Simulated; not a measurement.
# How much do the gradients of SiC with phosphorus replacing C depend on the method?

Cell: a supercell of SiC (zinc blende type, F-43m) built from a COD entry, with the ions relaxed around the defect (PBE).

Space group F-43m (No. 216); a = 13.0740 Å.

```csv
site,Wyckoff,site symmetry,x,y,z
Si1,16e,.3m,0.4060,0.0940,0.4060
Si3,24g,2.mm,0.7500,0.0834,0.7500
Si5,48h,..m,0.7509,0.9168,0.5832
Si14,4d,-43m,0.7500,0.7500,0.7500
Si18,16e,.3m,0.0832,0.5832,0.9168
P,4a,-43m,0.5000,0.0000,0.5000
C29,48h,..m,0.6685,0.9994,0.6685
C32,16e,.3m,0.8333,0.8333,0.6667
C36,16e,.3m,0.1667,0.6667,0.8333
C42,24f,2.mm,0.0000,0.6666,0.0000
```

One atom of each set is listed; the run and its k-mesh use a cell of 54 atoms with edges of 9.24, 9.24, 9.24 Å.

First run. The numbers come from a DFT calculation (PBE, plane waves and PAW, scalar-relativistic, 420 eV cutoff, Γ-centred 3×3×3 k-points, Fermi–Dirac smearing 0.01 eV, cell charge +1).

```json
{"site": "Si1", "V_zz (10²¹ V/m²)": "2.95", "η": "0.00"}
{"site": "Si3", "V_zz (10²¹ V/m²)": "-0.45", "η": "0.40"}
{"site": "Si5", "V_zz (10²¹ V/m²)": "-0.51", "η": "0.41"}
{"site": "Si18", "V_zz (10²¹ V/m²)": "0.12", "η": "0.00"}
{"site": "P", "V_zz (10²¹ V/m²)": "0.00", "η": "–"}
{"site": "C29", "V_zz (10²¹ V/m²)": "0.49", "η": "0.90"}
{"site": "C36", "V_zz (10²¹ V/m²)": "-0.043", "η": "0.00"}
```

Second run. The same atoms and settings, except that the functional is r2SCAN and the cutoff is 500 eV.

(1) Given the first result, estimate the second.

Results:

(1) 

```json
{"site": "Si1", "V_zz": "2.95", "η": "0.00", "change of V_zz": "0.00"}
{"site": "Si3", "V_zz": "-0.47", "η": "0.36", "change of V_zz": "-0.02"}
{"site": "Si5", "V_zz": "-0.51", "η": "0.39", "change of V_zz": "0.00"}
{"site": "Si18", "V_zz": "0.12", "η": "0.00", "change of V_zz": "0.00"}
{"site": "P", "V_zz": "0.00", "η": "–", "change of V_zz": "0.00"}
{"site": "C29", "V_zz": "0.50", "η": "0.89", "change of V_zz": "+0.01"}
{"site": "C36", "V_zz": "-0.038", "η": "0.00", "change of V_zz": "+0.01"}
```

No V_zz moves by more than 0.02. In per cent, |V_zz| changes by 0 to +1 on Si (all sites that start above 0.5). Other sites with |V_zz| of 0.02 or less aren't listed.

The defect repeats with the cell of 54 atoms, so it feels its images: sites between two images don't show the values beside a lone defect, and zeros or small values of η there can come from the images' arrangement. The relaxation keeps the site symmetry -43m of the start, so the impurity can't leave its site; a start off the site could end lower. A uniform background compensates the cell's charge.
For the first run: The cell keeps the host's lattice, where the PBE pressure is 10 GPa (in a charged cell this depends on the convention for the mean potential).
For the second run: The cell keeps the host's lattice, where the r2SCAN pressure is 6 GPa (in a charged cell this depends on the convention for the mean potential).

Cost: of two timed runs behind this (inputs of 54 atoms), the shorter took 2.7 min of wall time and the longer 3.7 min, on one thread of Arm Neoverse V1. Launch command: `dft run input.yaml --threads 1 --pin off --max-ram 3072MiB --backend cpu --events-out ev --progress --plain --runs-dir out`. The machines were shared, and the program was a development build.
